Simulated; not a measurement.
## ScOF: energy from the work of forces and stress

```
Sc O F
1.0
     3.62752    0.00000    0.00000
     0.00000    3.62752    0.00000
     0.00000    0.00000    5.17220
Sc O F
2 2 2
Direct
  0.50000 0.00000 0.70585
  0.00000 0.50000 0.29415
  0.00000 0.00000 0.50000
  0.50000 0.50000 0.50000
  0.50000 0.50000 0.00000
  0.00000 0.00000 0.00000
```

Level of theory: DFT PBEsol, scalar-relativistic, plane waves, PAW.

Cutoff 420 eV; k points 6×6×6 on the computed 6-atom cell (Γ-centred); Gaussian smearing, width 0.02 eV; no spin polarisation.

At the start the stress (GPa, compression positive, xx yy zz yz xz xy) is -6.55 -6.55 -6.24 0.00 0.00 0.00 and the forces (eV/Å) are Sc1 (0.00, 0.00, -0.16); Sc2 (0.00, 0.00, 0.16); O3 (0.00, 0.00, 0.00); O4 (0.00, 0.00, 0.00); F5 (0.00, 0.00, 0.00); F6 (0.00, 0.00, 0.00). Each variant moves atoms by u and then strains the cell by ε, so an atom ends at (r + u)(1 + ε); shears are tensor components, each standing twice in ε. The starting volume is 68.06 Å³.

Variant 1: no strain, moves (Å) F5 (0.000, 0.375, 0.000). There the stress is -3.10 -4.06 -5.48 -0.42 0.00 0.00 GPa and the forces (eV/Å) are Sc1 (0.00, -0.20, -0.56); Sc2 (0.00, 0.26, 0.26); O3 (0.00, 0.04, -0.05); O4 (0.00, 0.01, -0.08); F5 (0.00, -1.58, 0.44); F6 (0.00, 1.48, -0.02).

Variant 2: strain (xx yy zz yz xz xy, %) 1.25 1.25 4.25 0.00 0.00 0.00, moves (Å) Sc1 (0.000, 0.000, -0.433); Sc2 (0.000, 0.000, 0.433). There the stress is 26.10 26.10 -13.74 0.00 0.00 0.00 GPa and the forces (eV/Å) are Sc1 (0.00, 0.00, 7.92); Sc2 (0.00, 0.00, -7.92); O3 (0.00, 0.00, 0.00); O4 (0.00, 0.00, 0.00); F5 (0.00, 0.00, 0.00); F6 (0.00, 0.00, 0.00).

Variant 3: strain (xx yy zz yz xz xy, %) 0.90 0.90 2.40 0.00 0.00 0.00, moves (Å) Sc1 (0.000, 0.000, -0.173); Sc2 (0.000, 0.000, 0.173). There the stress is -0.66 -0.66 -9.24 0.00 0.00 0.00 GPa and the forces (eV/Å) are Sc1 (0.00, 0.00, 3.55); Sc2 (0.00, 0.00, -3.55); O3 (0.00, 0.00, 0.00); O4 (0.00, 0.00, 0.00); F5 (0.00, 0.00, 0.00); F6 (0.00, 0.00, 0.00).

Variant 4: strain (xx yy zz yz xz xy, %) 0.15 0.15 3.15 -0.44 -0.44 -0.54, moves (Å) Sc1 (0.049, 0.150, 0.070); Sc2 (-0.150, -0.049, -0.070); O3 (0.175, -0.175, 0.000); O4 (-0.044, 0.044, 0.000); F5 (-0.064, 0.064, 0.000); F6 (0.033, -0.033, 0.000). There the stress is -8.38 -8.38 -15.80 -0.69 -0.69 0.47 GPa and the forces (eV/Å) are Sc1 (-0.15, -0.70, -1.76); Sc2 (0.70, 0.15, 1.76); O3 (-2.02, 2.02, 0.00); O4 (1.46, -1.46, 0.00); F5 (0.53, -0.53, 0.00); F6 (-0.51, 0.51, 0.00).

Task: Estimate each change of free energy from forces and stresses by the trapezoid rule along the path (r + tu)(1 + tε), t from 0 to 1, and compare with the computed change.

Result: The derivative of the energy along the path is −F·u(1 + tε) for the atoms and −V σ(1 + tε)⁻¹ : ε for the cell, with F, σ and V taken at t (σ positive in compression; 1 eV/Å³ = 160.2 GPa). Averaging t = 0 and t = 1 gives, in meV per atom:
```tsv
variant	work on atoms	work on cell	sum	computed
1	49.3	0.0	49.3	45.7
2	584.6	12.0	596.7	663.1
3	100.4	17.8	118.3	121.3
4	120.0	25.9	145.9	152.2
```

The rule is exact for a quadratic energy surface and overshoots a term ct³ by c/2, so the difference between the last two columns measures the net anharmonic part along the path (terms of opposite sign can cancel, and the finite basis adds a little): 3 to 10 % here.

Time and hardware: 5 timed runs behind this (PBEsol single point; inputs of 6 atoms) took 5 to 15 s of wall time each (median 6.1 s), on one thread (processor not recorded). The program was a development build.
